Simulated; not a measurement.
# ScAl: the cost of one run

Program: an electronic-structure code. Level of theory: DFT PBE, scalar-relativistic, plane waves, PAW. These are calculated values, not measurements.

**1. The system as given**

The structure is cubic, space group Pm-3m (No. 221). The conventional cell has a = 3.370 Å, b = 3.370 Å, c = 3.370 Å, α = 90.00°, β = 90.00°, γ = 90.00°. Around Sc (site symmetry m-3m) lie 8 Al at 2.92 Å. Al (site symmetry m-3m) has 8 Sc at 2.92 Å as nearest neighbours.

Structure file:

```
CELL_PARAMETERS angstrom
3.37035 0.00000 0.00000
0.00000 3.37035 0.00000
0.00000 0.00000 3.37035
ATOMIC_POSITIONS crystal
Sc 0.50000 0.50000 0.50000
Al 0.00000 0.00000 0.00000
```

This is candidate A: structure listed in a database for this formula (Pm-3m, No. 221).

(A quick probe on a coarse mesh, which set the mesh and smearing, is not shown.)

**3. The relaxation (candidate A)**

Input file input.yaml:

```yaml
crystal:
  lattice:
    - [3.37034897, 0.0, 0.0]
    - [0.0, 3.37034897, 0.0]
    - [0.0, 0.0, 3.37034897]
  atoms:
    - { symbol: Sc, position: [0.5, 0.5, 0.5] }
    - { symbol: Al, position: [0.0, 0.0, 0.0] }
basis:
  ecutwfc: 420
kpoints:
  mp_grid: { grid: [16, 16, 16] }
hamiltonian:
  xc: pbe
scf:
  occupations: { method: gaussian, width: 0.1 }
output:
  forces: true
  stress: true
  eigenvalues: true
relax:
  adjacent_minimum: "off"
  f_tol: 0.01
  max_steps: 80
  cell: { stress_tol: 0.05 }
```

On the command line:

```bash
> dft run input.yaml --threads 1 --pin off --max-ram 2560MiB --backend cpu --events-out ev --progress --plain --runs-dir out
```

What time and memory should one allow on 1 thread of Intel Xeon Platinum 8488C (Sapphire Rapids), shared host?

About 19 s, with a peak of 0.41 GiB.
